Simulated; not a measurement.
Cs2O2 (Immm) from a database structure was relaxed with 3 functionals in a plane-wave code, cell and atoms free, the symmetry of the start kept (meshes: PBE 6×6×6, r2SCAN 6×6×6, PBEsol 6×6×6). Calculated for a static, non-magnetic cell.

The PBE result:
```yaml
crystal:
  lattice:
    - [-2.18839, 3.29484, 3.82199]
    - [2.18839, -3.29484, 3.82199]
    - [2.18839, 3.29484, -3.82199]
  atoms:
    - { symbol: Cs, position: [0.25699, 0.25699, 0.00000] }
    - { symbol: Cs, position: [0.74301, 0.74301, 0.00000] }
    - { symbol: O, position: [0.61451, 0.00000, 0.61451] }
    - { symbol: O, position: [0.38549, 0.00000, 0.38549] }
```

It is orthorhombic, Immm (No. 71); conventional cell a = 4.377 Å, b = 6.590 Å, c = 7.644 Å, 27.56 Å³ an atom. Cs has 6 O at 2.97–3.21 Å; O has 1 O at 1.51 Å and 6 Cs at 2.97–3.21 Å.

(1) Order the functionals by the relaxed volume, smallest first.
A. PBEsol
B. PBE
C. r2SCAN

(2) What lattice does PBEsol give?

(3) How does the cell change with r2SCAN?

(4) Held at the r2SCAN cell, what mean stress does PBE find, and does its sign point to its own minimum?

## Answers

(1) A (25.29 Å³/atom), C (26.29 Å³/atom), B (27.56 Å³/atom).

(2) a = 4.273 Å, b = 6.364 Å, c = 7.440 Å; the volume differs by -8.2 % from PBE's. Cs is surrounded by 6 O at 2.91–3.09 Å; O is surrounded by 1 O at 1.48 Å and 6 Cs at 2.91–3.09 Å.

(3) a = 4.316 Å, b = 6.456 Å, c = 7.548 Å; the volume differs by -4.6 % from PBE's. Cs has 6 O at 2.94–3.13 Å; O has 1 O at 1.50 Å and 6 Cs at 2.94–3.13 Å.

(4) Yes. PBE +1.16 GPa, and its relaxed volume is +4.8 % from r2SCAN's. Compression counts positive, so a positive stress asks for a larger cell.

Wall times with 4 atoms in the input: PBE band structure, 7.9 s; PBE relaxation, 16 s; PBEsol relaxation, 20 s; r2SCAN relaxation, 30 s. They ran on 2 threads of Arm Neoverse V2. Launch command: `dft run input.yaml --threads 2 --pin off --max-ram 2211MiB --backend cpu --events-out ev --progress --plain --runs-dir out`. This isn't a like-for-like benchmark. The hosts were shared, so the times are rough. The program was a development build.
